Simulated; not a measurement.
WB: pressure against volume

WB, Cmcm, a = 3.162 Å, b = 8.457 Å, c = 3.095 Å. The structure is a Materials Project entry; whether it is the stable form wasn't checked. The program: r2SCAN, PAW, 500 eV, Γ-centred 14×14×14 mesh on 4 atoms, Gaussian smearing 0.10 eV; no spin polarisation. Shape and atoms are relaxed at each volume; pressure is positive in compression.

| V (Å³/atom) | P (GPa) |
| --- | --- |
| 9.724 | ? |
| 10.035 | 11.64 |
| 10.345 | 0.00 |
| 10.655 | -9.97 |
| 10.966 | -18.49 |

Take V0 = 10.345 Å³/atom, fit the third-order Birch–Murnaghan form to the other rows, and predict the missing pressure.

With the Eulerian strain f = ½[(V0/V)^(2/3) − 1] and y = P/[3f(1 + 2f)^(5/2)], the form is the line y = B0 + 1.5 B0 (B0′ − 4) f. Rows (f, y): 0.01024, 360.2; -0.00975, 358.1; -0.01906, 356.4. Means f = -0.006190, y = 358.23; Σ(Δf)² = 0.0004483, ΣΔfΔy = 0.05638; the slope is their ratio. y = 359.0 + 125.8 f GPa, so B0 = 359.0 GPa and B0′ = 4 + 2 × (125.8)/(3 × 359.0) = 4.23. At V = 9.724, f = 0.02107, y = 361.65 and P = 25.34 GPa. The run gave 25.24 GPa, so the fit is 0.10 GPa too high, a small miss on the scale of the series. The form still works here, 33 % of the fitted range beyond its end.

Spin–orbit coupling is left out, which can shift energies with elements as heavy as these.

Cost: 5 runs of about 19 core-minutes in all, on Arm Neoverse V1 (shared hosts).